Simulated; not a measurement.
# HfC: how well frozen cores do

The same cell of HfC is computed with LAPW, all electrons, PAW on the default files and datasets made for this crystal, to set the results side by side.

Method: DFT PBE, scalar-relativistic.

**What is known from experiment.**

Hafnium carbide has the rock-salt structure ($Fm\bar{3}m$), with carbon in the octahedral holes of a face-centred cubic hafnium lattice and strong Hf–C bonds of mixed covalent, ionic and metallic character. The phase tolerates many carbon vacancies and its properties shift with carbon content, so the compiled values below are not fine tests of a calculation on stoichiometric HfC.

Reference works give the cubic cell edge as $4.638$ Å [7] and $4.64$ Å [9]; a third prints $4.641$ under the unit kX [8], though the number fits ångströms. At room temperature, zero-point motion and thermal expansion together enlarge the cell by roughly 0.1–0.2% over a static lattice, which is more than these values differ among themselves. The compiled X-ray density is $12.67$ g/cm³ [12], and a handbook gives $12.7$ g/cm³ [11]. An older handbook figure of $12.2$ g/cm³ [10] is too low for the ideal crystal with this cell.

The stiffness of the Hf–C network shows in the elastic modulus, measured by nanoindentation on a hot-pressed polycrystal at room temperature as $428 \pm 32$ GPa [1]. Compiled moduli are $433$ GPa [3] and $464$ GPa [2], the latter for hard-coating material, with a Poisson ratio of $0.18$ [2]. The first lies within the measured uncertainty and the second just above it.

Compiled mean linear expansion coefficients are $6.59 \times 10^{-6}$ K⁻¹ over 0–1200 °C [13] and $6.6 \times 10^{-6}$ K⁻¹ over 20–1500 °C [14]. An older value of $5.60 \times 10^{-6}$ K⁻¹ over 20–1000 °C [9] is low beside later measurements.

For the enthalpy of formation from the elements, compilations give $-230.1$ kJ/mol [4], $-251.04$ kJ/mol at 298 K [6] and $-60.1$ kcal/mol at 298.15 K [5]. The last two nearly coincide once converted, but both may be too negative.

In X-ray photoemission from an oxygen-deficient hafnium oxide film annealed in vacuum, a C 1s component at $282$ eV is attributed to Hf–C bonds, supported by new Hf 4f doublets [15]. It belongs to a carbide surface layer, not to bulk HfC.

Sources

[1] "High-entropy high-hardness metal carbides discovered by entropy descriptors" (2018, arXiv:1811.07730)
[2] a printed reference work, on hard coating materials and their mechanical thermal properties
[3] a printed reference work, on properties of hard compounds for cemented carbide tools
[4] a printed reference work, on thermochemical data of elements and inorganic compounds
[5] a printed reference work, on standard thermochemical properties of inorganic compounds
[6] a printed reference work, on heats of formation of ceramic compounds
[7] a printed reference work, on crystal data of ultrahigh-temperature ceramics and nitrides
[8] a printed reference work, on carbide, nitride and boride phases in superalloys
[9] a printed reference work, on properties of boride, silicide and carbide ceramics
[10] a printed reference work, on composition and properties of non-oxide ceramics
[11] a printed reference work, on thermal and electrical properties of inorganic compounds
[12] a printed reference work, on densities of metal borides and carbides
[13] a printed reference work, on physical properties of refractory transition metal compounds
[14] a printed reference work, on ultra-high temperature boride and carbide ceramics properties
[15] "Hafnium carbide formation in oxygen deficient hafnium oxide thin films" (2016, arXiv:1606.08227)

This is context; the session makes no direct comparison.

## Step 1: The system as given

The structure is cubic, space group Fm-3m (No. 225). Conventional cell: a = 4.650 Å, b = 4.650 Å, c = 4.650 Å, α = 90.00°, β = 90.00°, γ = 90.00°. Hf (site symmetry m-3m) is surrounded by 6 C at 2.33 Å. C (site symmetry m-3m) is surrounded by 6 Hf at 2.33 Å.

Structure file:

```xyz
2
Lattice="0.0000 2.3250 2.3250 2.3250 0.0000 2.3250 2.3250 2.3250 0.0000" Properties=species:S:1:pos:R:3 pbc="T T T"
Hf    2.3250    2.3250    2.3250
C     0.0000    0.0000    0.0000
```

The structure is an experimental refinement, used without relaxation.

Atoms are numbered in the order of the input: Hf1, C2.

## Step 2: LAPW, all electrons

The input, input.yaml:

```yaml
crystal:
  lattice:
    - [0.0, 2.325, 2.325]
    - [2.325, 0.0, 2.325]
    - [2.325, 2.325, 0.0]
  atoms:
    - { symbol: Hf, position: [0.5, 0.5, 0.5] }
    - { symbol: C, position: [0.0, 0.0, 0.0] }
kpoints:
  mp_grid: { grid: [12, 12, 12] }
  band_path:
    path:
      - [0.0, 0.0, 0.0]
      - [0.5, 0.0, 0.5]
      - [0.625, 0.25, 0.625]
      - [0.375, 0.375, 0.75]
      - [0.0, 0.0, 0.0]
      - [0.5, 0.5, 0.5]
      - [0.5, 0.25, 0.75]
      - [0.5, 0.0, 0.5]
    npoints: 8
scf:
  occupations: { method: fermi_dirac, width: 0.05 }
hamiltonian:
  xc: pbe
  pseudopotentials: { kind: all_electron, lapw: { basis_error: 0.00025 } }
output:
  forces: true
  stress: true
  eigenvalues: true
  populations: true
  dos: { projected: true, de: 0.2, e_range: [-14, 8] }
```

The log of the run:

```text
Hf: projections on atomic orbitals take those of the free atom 1s2 2s2 2p6 3s2 3p6 3d10 4s2 4p6 4d10 4f14 5s2 5p6 5d2 6s2, of charge +0.00 (hamiltonian.pseudopotentials.projection_atoms)
C: projections on atomic orbitals take those of the free atom 1s2 2s2 2p2, of charge +0.00 (hamiltonian.pseudopotentials.projection_atoms)
LAPW: plane waves up to 9.633 Å⁻¹, error target 2.5e-4 eV per atom; small_component_spin mean_spin; C in spheres of 0.962 Å, 6 of its electrons in bands, Dirac shells []; Hf in spheres of 1.363 Å, 42 of its electrons in bands, Dirac shells []
Engine: dft
Pseudopotentials: kind: all_electron
Pseudopotential: Hf, LAPW, valence charge 42, Koelling and Harmon's equation, gaussian nucleus
Pseudopotential: C, LAPW, valence charge 6, Koelling and Harmon's equation, gaussian nucleus
Functional definition: PBE
  parameter kappa = 0.804
  parameter beta = 0.06672455060314922
  exchange = pbe_x(kappa = kappa, mu = beta*pi^2/3)
  correlation = pbe_c(beta = beta)
Crystal: 2 atoms, lattice volume = 25.136 Å³
Basis set: ecut = 353.55777405980723 eV, 339 PW (Γ), exchange–correlation at level 2
Bands: 29, of which v1, the nominal top of the filled ones, is band 24 counted from 1 (23 counted from 0)
Symmetry: 48 space group operations
Space group: Fm-3m (ITA 225), of the structure as read, at distance tolerance 2.9e-5 Å
k-points: 72 of 1728
Non-local potential: Hf, projectors of the file, none
Non-local potential: C, projectors of the file, none
Initial density: superposition of atomic densities (chi_scale 0.1, normalization cell, long waves kept (reshape's long-wave potential 0.00 eV rms))
Initial wavefunctions: plane waves of lowest kinetic energy (no species holds an atomic orbital)
Functional: x = pbe(κ = 0.804, μ = 0.2195149727645171), c = pbe(β = 0.06672455060314922)
iter 1 solved again at ethr=1.23e-2 eV; its pass at ethr=1.00e-1 eV (dr2=5.90e0 eV) is discarded
SCF iter   1: F=—  HF=-411290.937529 eV  |F-HF|=—  |Δ(HF+E_count)|=         —  Δρ=1.29e-1  dr2=5.90e0  ethr=1.23e-2  ⟨swp⟩=2.0  Hψ=12471  notcnv=0
preconditioner: auto → none  [insulator: Δε(μ)=0.273 eV  Ē_g=18.107 eV  σ=0.050 eV  W_gap=0.59  n_scr=14 (ndim 8)  ℏωp=39.2 eV  f_vac=0.000  D(μ)=0.09/eV (n_scr^D=0)  ε∞_Penn≈5.7]
SCF iter   2: F=—  HF=-411290.000166 eV  |F-HF|=—  |Δ(HF+E_count)|=   9.37e-1  Δρ=8.02e-2  dr2=2.04e0  ethr=1.23e-2  ⟨swp⟩=3.0  Hψ=6364  notcnv=0
iter 3 solved again at ethr=4.81e-5 eV; its pass at ethr=4.24e-3 eV (dr2=2.31e-2 eV) is discarded
SCF iter   3: F=—  HF=-411288.950076 eV  |F-HF|=—  |Δ(HF+E_count)|=    1.05e0  Δρ=1.18e-2  dr2=2.32e-2  ethr=4.81e-5  ⟨swp⟩=2.0  Hψ=10955  notcnv=0
SCF iter   4: F=—  HF=-411288.946659 eV  |F-HF|=—  |Δ(HF+E_count)|=         —  Δρ=5.36e-3  dr2=5.69e-3  ethr=4.81e-5  ⟨swp⟩=2.0  Hψ=6292  notcnv=0
the basis was enlarged: its passes take 990.9 KiB over the memory plan, 1 of 1 planned eigensolver slots
SCF iter   5: F=—  HF=-411288.946450 eV  |F-HF|=—  |Δ(HF+E_count)|=   2.10e-4  Δρ=1.06e-3  dr2=1.62e-4  ethr=1.19e-5  ⟨swp⟩=2.0  Hψ=6290  notcnv=0
SCF iter   6: F=—  HF=-411288.946080 eV  |F-HF|=—  |Δ(HF+E_count)|=   3.70e-4  Δρ=3.50e-4  dr2=2.50e-5  ethr=3.38e-7  ⟨swp⟩=2.2  Hψ=6339  notcnv=0
SCF iter   7: F=—  HF=-411288.946005 eV  |F-HF|=—  |Δ(HF+E_count)|=   7.53e-5  Δρ=2.27e-5  dr2=1.09e-7  ethr=5.22e-8  ⟨swp⟩=3.0  Hψ=6495  notcnv=0
SCF iter   8: F=-411288.946005 eV  HF=-411288.946005 eV  |F-HF|=1.28e-9  |Δ(HF+E_count)|=   2.04e-7  Δρ=3.86e-6  dr2=2.07e-9  ethr=2.27e-10  ⟨swp⟩=3.0  Hψ=6580  notcnv=0
SCF 1 converged in 8 iterations: F = -411288.946005 eV  dr2 = 2.07e-9
NSCF: frozen V_eff on 57 k-points
SCF converged after 8 iterations
Free energy (F): -411288.946005 eV
Harris-Foulkes:  -411288.946005 eV  (|F-HF|=1.28e-9)
Internal energy: -411288.943770 eV  (E = F + TS)
E sigma→0 (E₀):  -411288.944887 eV
Entropy (-TS):   -0.002235 eV (-1.117 meV/atom)
Fermi energy:    20.506104 eV
--- Per-component energies (eV) ---
  E_band       = -4279.425082
  E_kinetic    = 457513.838704
  E_xc         = -8563.359714
  E_electrostatic = -860239.422760  (all electrons and nuclei)
  E_smearing   = -0.002235  (= −TS)
  E_closure    = 0.000000  (closes the sum)
  E_atoms      = -411270.553854  (free atoms, spherical and without spin; not in F)
  Σ components = -411288.946005   (vs F -411288.946005, Δ=0.00e0)
  Basis errors (estimates in eV, not in F): energy 9.2e-5 per atom: plane waves 8.1e-5 (4.6e-5 summed), levels above the bands 9.8e-62, relativity 1.2e-8, radial functions 1.1e-5, core shells 1.2e-7; eigenvalues (radial functions only) 1.1e-6; not estimated: angular momenta, meshes, grids; target (lapw.basis_error) 2.5e-4; muffin-tin radii C 0.962 Å, Hf 1.363 Å
--- Forces (eV/Å), atoms counted from 1 ---
  atom   1  Hf    -0.00000000     0.00000000     0.00000000
  atom   2  C      0.00000000     0.00000000    -0.00000000
  max |Σ_I F_I| component: 1.05e-29 eV/Å
--- Stress (GPa, compression-positive) ---
        0.282408      -0.000000       0.000000
       -0.000000       0.282408       0.000000
        0.000000       0.000000       0.282408
  P = ⅓ Tr σ = 0.2824 GPa (2.824 kbar)
--- Band table (eV; the first three rows and the last of 72) ---
  k-point 0: bands = ["-352.1789", "-352.1789", "-352.1789", "-244.0589", "-180.0510", "-180.0510", "-180.0510", "-180.0337", "-180.0337", "-40.6499", "-9.1022", "-9.1022", "-9.1022", "8.1508", "9.3842", "9.3926", "9.3926", "9.3926", "9.4733", "9.4733", "9.4733", "21.5285", "21.5285", "21.5285", "21.8408", "21.8408", "21.8408", "23.8404", "23.8404"]
  k-point 1: bands = ["-352.1789", "-352.1789", "-352.1789", "-244.0589", "-180.0510", "-180.0510", "-180.0510", "-180.0337", "-180.0337", "-40.6472", "-9.1506", "-9.1069", "-9.1069", "8.3192", "9.3867", "9.3966", "9.3966", "9.3970", "9.4695", "9.4695", "9.4735", "20.4157", "20.7341", "20.7341", "22.1688", "22.1688", "22.5273", "24.6636", "24.6636"]
  k-point 2: bands = ["-352.1789", "-352.1789", "-352.1789", "-244.0589", "-180.0510", "-180.0510", "-180.0510", "-180.0337", "-180.0337", "-40.6398", "-9.2802", "-9.1196", "-9.1196", "8.7805", "9.3938", "9.4078", "9.4078", "9.4305", "9.4595", "9.4595", "9.4739", "18.9501", "19.6572", "19.6572", "22.7093", "22.7093", "23.0128", "26.2391", "26.2391"]
  k-point 71: bands = ["-352.1789", "-352.1789", "-352.1789", "-244.0589", "-180.0510", "-180.0510", "-180.0510", "-180.0337", "-180.0337", "-40.5961", "-9.5174", "-9.5174", "-9.3471", "9.3742", "9.4163", "9.4216", "9.4216", "9.4423", "9.4483", "9.4483", "10.8667", "17.4944", "17.7477", "17.7477", "24.1419", "24.1419", "27.2009", "27.5274", "28.7062"]
--- Löwdin populations: 2 sites ---
  site symbol       q [e]
     0     Hf     71.2499
     1      C      6.7149
  spilling = 0.000451 (of n_electrons = 78.000000)
```

Wall time 28 s (1 thread, shared host).

Read from it: pressure 0.28 GPa; no gap.

Levels at the path's labelled points, in eV from the Fermi level:

| point | band 21 | band 22 | band 23 | band 24 | band 25 | band 26 | band 27 |
| --- | --- | --- | --- | --- | --- | --- | --- |
| Γ | -11.03 | 1.02 | 1.02 | 1.02 | 1.33 | 1.33 | 1.33 |
| X | -10.47 | -2.65 | -1.83 | -0.10 | -0.10 | 5.25 | 6.68 |
| U | -9.73 | -3.55 | -2.78 | -1.67 | 1.55 | 5.73 | 6.12 |
| K | -9.73 | -3.55 | -2.78 | -1.67 | 1.55 | 5.73 | 6.12 |
| Γ | -11.03 | 1.02 | 1.02 | 1.02 | 1.33 | 1.33 | 1.33 |
| L | -8.48 | -6.19 | -3.04 | -3.04 | 5.26 | 5.26 | 5.72 |
| W | -9.64 | -3.01 | -2.76 | -2.76 | 3.64 | 3.64 | 6.69 |
| X | -10.47 | -2.65 | -1.83 | -0.10 | -0.10 | 5.25 | 6.68 |

States per cell, counted by energy window (eV from the Fermi level, on a grid of 0.20 eV):

| from | to | total | Hf 5d | C 2p | C 2s |
| --- | --- | --- | --- | --- | --- |
| -10 | -9 | 1.26 | 0.34 | 0.02 | 0.69 |
| -9 | -8 | 0.18 | 0.03 | 0.00 | 0.13 |
| -8 | -7 | 0.00 | 0.00 | 0.00 | 0.00 |
| -7 | -6 | 0.00 | 0.00 | 0.00 | 0.00 |
| -6 | -5 | 0.22 | 0.08 | 0.10 | 0.01 |
| -5 | -4 | 0.77 | 0.27 | 0.38 | 0.03 |
| -4 | -3 | 0.73 | 0.21 | 0.41 | 0.02 |
| -3 | -2 | 2.72 | 1.12 | 1.48 | 0.03 |
| -2 | -1 | 1.12 | 0.48 | 0.60 | 0.01 |
| -1 | 0 | 0.41 | 0.13 | 0.26 | 0.00 |
| 0 | 1 | 0.29 | 0.12 | 0.15 | 0.00 |
| 1 | 2 | 0.49 | 0.33 | 0.14 | 0.01 |
| 2 | 3 | 0.65 | 0.47 | 0.15 | 0.01 |
| 3 | 4 | 0.87 | 0.65 | 0.16 | 0.02 |
| 4 | 5 | 1.20 | 0.94 | 0.18 | 0.02 |

## Step 3: PAW on the default files

input.yaml: that of step 2 with these lines changed.

```diff
@@ -25,3 +25,3 @@
   xc: pbe
-  pseudopotentials: { kind: all_electron, lapw: { basis_error: 0.00025 } }
+  pseudopotentials: { kind: paw }
 output:
@@ -30,3 +30,5 @@
   eigenvalues: true
+  efg: { contact_densities: true }
   populations: true
+  bader: true
   dos: { projected: true, de: 0.2, e_range: [-14, 8] }
```

The log of the run:

```text
Hf: output.efg is read without spin–orbit coupling, which moves field gradients at and beside such atoms by some per cent and up to a factor of two; PAW files take it under magnetization.noncollinear and magnetization.spin_orbit
Engine: dft
Pseudopotentials: kind: paw
Pseudopotential: Hf, paw, valence charge 26, recommended cutoff 420 eV (normal)
Pseudopotential: C, paw, valence charge 4, recommended cutoff 420 eV (normal)
Functional definition: PBE
  parameter kappa = 0.804
  parameter beta = 0.06672455060314922
  exchange = pbe_x(kappa = kappa, mu = beta*pi^2/3)
  correlation = pbe_c(beta = beta)
Crystal: 2 atoms, lattice volume = 25.136 Å³
Basis set: ecut = 420 eV, 531 PW (Γ), exchange–correlation on 48×48×48 points (8 copies of the dense FFT grid, shifted against one another)
Bands: 19, of which v1, the nominal top of the filled ones, is band 15 counted from 1 (14 counted from 0)
Symmetry: 48 space group operations
Space group: Fm-3m (ITA 225), of the structure as read, at distance tolerance 2.9e-5 Å
k-points: 72 of 1728
Non-local potential: Hf, projectors of the file, l = 0: 3, l = 1: 2, l = 2: 2, l = 3: 3
Non-local potential: C, projectors of the file, l = 0: 2, l = 1: 2, l = 2: 1
PAW form: soft (Blöchl's): semilocal exchange-correlation on the pseudo side does not see the compensation charge
PAW one-centre angular grid: Hf, 590 points (default); XC on 64 Gauss nodes
PAW one-centre angular grid: C, 110 points (default); XC on 64 Gauss nodes
Initial density: superposition of atomic densities (neutral atoms: chi_scale 0, normalization atom), corrected by the library's trained network
Initial wavefunctions: pseudopotential atomic-orbital guess
Functional: x = pbe(κ = 0.804, μ = 0.2195149727645171), c = pbe(β = 0.06672455060314922)
SCF iter   1: F=—  HF=-15974.143316 eV  |F-HF|=—  |Δ(HF+E_count)|=         —  Δρ=1.69e-3  dr2=7.61e-4  ethr=1.77e-3  ⟨swp⟩=5.0  Hψ=5672  notcnv=0
preconditioner: auto → none  [insulator: Δε(μ)=0.145 eV  Ē_g=18.152 eV  σ=0.050 eV  W_gap=0.61  n_scr=14 (ndim 8)  ℏωp=39.2 eV  f_vac=0.000  D(μ)=0.26/eV (n_scr^D=0)  ε∞_Penn≈5.7]
SCF iter   2: F=—  HF=-15974.143102 eV  |F-HF|=—  |Δ(HF+E_count)|=   2.13e-4  Δρ=6.52e-4  dr2=6.97e-5  ethr=2.54e-6  ⟨swp⟩=2.2  Hψ=2905  notcnv=0
SCF iter   3: F=—  HF=-15974.143116 eV  |F-HF|=—  |Δ(HF+E_count)|=   1.33e-5  Δρ=2.60e-4  dr2=6.24e-6  ethr=2.32e-7  ⟨swp⟩=2.1  Hψ=2511  notcnv=0
SCF iter   4: F=—  HF=-15974.143111 eV  |F-HF|=—  |Δ(HF+E_count)|=   4.47e-6  Δρ=1.13e-4  dr2=9.13e-7  ethr=2.08e-8  ⟨swp⟩=2.1  Hψ=2463  notcnv=0
iter 5 did not close the SCF: its close was put off for the readings that it lacked (scf_convergence_deferred on its scf_iter line)
SCF iter   5: F=-15974.143112 eV  HF=-15974.143112 eV  |F-HF|=3.27e-8  |Δ(HF+E_count)|=   8.25e-7  Δρ=1.05e-5  dr2=9.38e-9  ethr=3.04e-9  ⟨swp⟩=2.5  Hψ=2533  notcnv=0
SCF iter   6: F=-15974.143112 eV  HF=-15974.143112 eV  |F-HF|=4.47e-9  |Δ(HF+E_count)|=   4.12e-9  Δρ=2.79e-6  dr2=7.11e-10  ethr=3.13e-11  ⟨swp⟩=3.6  Hψ=6257  notcnv=0
SCF 1 converged in 6 iterations: F = -15974.143112 eV  dr2 = 7.11e-10
NSCF: frozen V_eff on 57 k-points
SCF converged after 6 iterations
Free energy (F): -15974.143112 eV
Harris-Foulkes:  -15974.143112 eV  (|F-HF|=4.47e-9)
Internal energy: -15974.140881 eV  (E = F + TS)
E sigma→0 (E₀):  -15974.141997 eV
Entropy (-TS):   -0.002231 eV (-1.116 meV/atom)
Fermi energy:    20.152492 eV
--- Per-component energies (eV) ---
  E_band       = 111.707731
  E_kinetic    = 511.404922
  E_local      = -4986.996665  (includes V_loc(G=0)·N_el)
  E_nonlocal   = -1216.947171
  E_hartree    = 2357.498128
  E_xc         = -348.955589
  E_vxc        = -326.999079  (∫ρ·V_xc dr)
  E_paw        = -7026.704041  (= ΣΔE_a)
  E_vpaw       = 1416.249972  (= ΣTr[D̂ρ^β])
  E_aug_tail   = 0.000006  (compensation charges beyond the density's cutoff)
  E_ewald      = -5263.440471
  E_smearing   = -0.002231  (= −TS)
  E_closure    = 0.000000  (closes the sum)
  Σ components = -15974.143112   (vs F -15974.143112, Δ=0.00e0)
--- Forces (eV/Å), atoms counted from 1 ---
  atom   1  Hf     0.00000000    -0.00000000    -0.00000000
  atom   2  C     -0.00000000    -0.00000000     0.00000000
  max |Σ_I F_I| component: 9.37e-29 eV/Å
--- Stress (GPa, compression-positive) ---
        0.233058       0.000000       0.000000
       -0.000000       0.233058      -0.000000
       -0.000000       0.000000       0.233058
  P = ⅓ Tr σ = 0.2331 GPa (2.331 kbar)
--- PAW observables at the nuclei: V_zz in 10²¹ V/m², potentials from the cell's mean, atoms counted from 1 ---
  atom   1  Hf V_zz =    +0.000000   η = 0.0000   by run symmetry: forbidden
            electrostatic potential = -14184.628604 V   contact ρ = 7528570.649965 e/Å³
  atom   2  C  V_zz =    +0.000000   η = 0.0000   by run symmetry: forbidden
            electrostatic potential = -427.568838 V   contact ρ = 869.110210 e/Å³
--- Band table (eV; the first three rows and the last of 72) ---
  k-point 0: bands = ["-41.0006", "-9.4553", "-9.4553", "-9.4553", "7.7981", "9.0370", "9.0455", "9.0455", "9.0455", "9.1263", "9.1263", "9.1263", "21.1712", "21.1712", "21.1712", "21.4902", "21.4902", "21.4902", "23.4903"]
  k-point 1: bands = ["-40.9979", "-9.5036", "-9.4599", "-9.4599", "7.9666", "9.0395", "9.0495", "9.0495", "9.0499", "9.1225", "9.1225", "9.1265", "20.0616", "20.3792", "20.3792", "21.8174", "21.8174", "22.1739", "24.3126"]
  k-point 2: bands = ["-40.9905", "-9.6332", "-9.4726", "-9.4726", "8.4283", "9.0466", "9.0607", "9.0607", "9.0831", "9.1125", "9.1125", "9.1269", "18.5961", "19.3032", "19.3032", "22.3575", "22.3575", "22.6585", "25.8880"]
  k-point 71: bands = ["-40.9467", "-9.8704", "-9.8704", "-9.7000", "9.0269", "9.0693", "9.0746", "9.0746", "9.0952", "9.1013", "9.1013", "10.5147", "17.1406", "17.3959", "17.3959", "23.7889", "23.7889", "26.8481", "27.1767"]
--- Löwdin populations: 2 sites ---
  site symbol       q [e]
     0     Hf     25.2375
     1      C      4.7232
  spilling = 0.001311 (of n_electrons = 30.000000)
--- Bader charges: 2 sites ---
  site symbol  charge [e]  shift [e]
     0     Hf      1.9624     0.0001
     1      C     -1.9624     0.0001
  estimated error of the sums over rays = 8.3e-4 e
```

Run time: 12 s. Hardware: 1 thread, shared host.

In short: pressure 0.23 GPa; no gap.

| atom | Bader charge (e) | basin volume (Å³) |
| --- | --- | --- |
| Hf1 | +1.96 | 11.48 |
| C2 | -1.96 | 13.66 |

[end of part 1 of 2]
